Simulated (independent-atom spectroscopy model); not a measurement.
Y₂SO₂: calculated X-ray and electron spectroscopy data

Density 4.891 g/cm³ (from a DFT-relaxed cell); formula mass 242 g/mol; mass fractions Y 73.5 %, S 13.3 %, O 13.2 %.

**Photoelectron survey.** Peak areas are calculated for a homogeneous solid (computed cross sections, dipole angular factors, TPP-2M paths, tabulated binding energies of the elements, no chemical shifts). The TPP-2M gap parameter is set to 0, which shortens the paths if the solid is an insulator. At this photon energy non-dipole terms are ignored and TPP-2M is extrapolated. Listed are full shells bound by more than 14 eV, with kinetic energy above 150 eV and area above 1 % of the strongest (a doublet is listed only if both partners pass the cuts on binding and kinetic energy, and then whole if its stronger partner passes 1 %); Auger lines and the 2s levels of N, O and F are left out, and shallow levels are bands in real solids.

Conditions: photon energy 5414.7 eV, 54.7° between source and analyser.

```
binding energy (eV)  assignment  relative intensity
               23.1     Y 4p3/2                 2.5
               24.4     Y 4p1/2                 1.4
               43.8        Y 4s                 2.7
              155.8     Y 3d5/2                 3.7
              157.7     Y 3d3/2                 2.6
              230.9        S 2s                 3.1
              298.8     Y 3p3/2                19.4
              310.6     Y 3p1/2                10.6
              392.0        Y 3s                16.2
              532.0        O 1s                 6.4
             2080.0     Y 2p3/2               100.0
             2156.0     Y 2p1/2                54.0
             2373.0        Y 2s                60.1
             2472.0        S 1s                30.9
```

**Photon attenuation.** Mixture-rule values, computed from tabulated elemental coefficients (Elam et al. 2002): photoabsorption, coherent and incoherent scattering.

| hν (keV) | μ/ρ (cm²/g) | half-value layer (mm) | photo (%) | coherent (%) | incoherent (%) |
| --- | --- | --- | --- | --- | --- |
| 5 | 377.8 | 0.00375 | 99.2 | 0.8 | 0.0 |
| 8.048 | 104.8 | 0.0135 | 98.0 | 2.0 | 0.1 |
| 16.2 | 15.42 | 0.0919 | 93.3 | 6.1 | 0.7 |
| 59.54 | 2.702 | 0.525 | 90.3 | 4.9 | 4.8 |
| 162 | 0.2641 | 5.37 | 48.2 | 8.5 | 43.3 |
| 200 | 0.1916 | 7.40 | 35.7 | 7.9 | 56.4 |
| 300 | 0.1234 | 11.5 | 17.1 | 5.7 | 77.2 |
| 511 | 0.08542 | 16.6 | 5.9 | 2.9 | 91.2 |
| 661.7 | 0.07399 | 19.2 | 3.6 | 2.0 | 94.4 |
| 696 | 0.07201 | 19.7 | 3.3 | 1.9 | 94.8 |
